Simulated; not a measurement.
# Random displacements in ZrO2

Theory: DFT r2SCAN, scalar-relativistic, plane waves, PAW. Cutoff 500 eV, Γ-centred 8×8×8 k-points, Gaussian smearing of 0.05 eV. No spin polarisation. Energies are free energies at this smearing, counted from the undisturbed cell; pressure is positive in compression.

The undisturbed cell (as given, not relaxed at this level; this form isn't the usual structure):

```
Zr O
1.0
    -2.00760    2.00760    5.34589
     2.00760   -2.00760    5.34589
     2.00760    2.00760   -5.34589
Zr O
2 4
Direct
  0.00000 0.00000 0.00000
  0.75000 0.25000 0.50000
  0.79839 0.79839 0.00000
  0.20161 0.20161 0.00000
  0.95161 0.45161 0.50000
  0.54839 0.04839 0.50000
```

The atoms are displaced (Å, in the unstrained cell):

```csv
atom,ux,uy,uz
Zr1,-0.179,0.125,-0.114
Zr2,0.008,-0.144,-0.205
O3,0.087,0.048,0.123
O4,0.141,-0.134,0.034
O5,-0.259,0.166,0.243
O6,0.201,-0.062,-0.081
```

The cell is not strained.

Problem. What are the energy change, the stress and the forces?

Solution. ΔE = 340.4 meV/atom; stress (xx, yy, zz, yz, xz, xy; compression positive) (0.58, 8.15, 6.71, 5.93, 3.39, 0.49) GPa; gap on the mesh 3.57 eV.
```csv
atom,Fx (eV/Å),Fy,Fz
Zr1,-0.87,-2.48,1.71
Zr2,0.50,0.88,2.19
O3,-1.55,-0.82,-3.65
O4,-0.63,0.98,-0.41
O5,4.18,-0.78,-1.10
O6,-1.62,2.22,1.26
```

Cost: 1 run of about 0.9 core-minutes, on Intel Xeon 6975P-C (Granite Rapids) (shared hosts).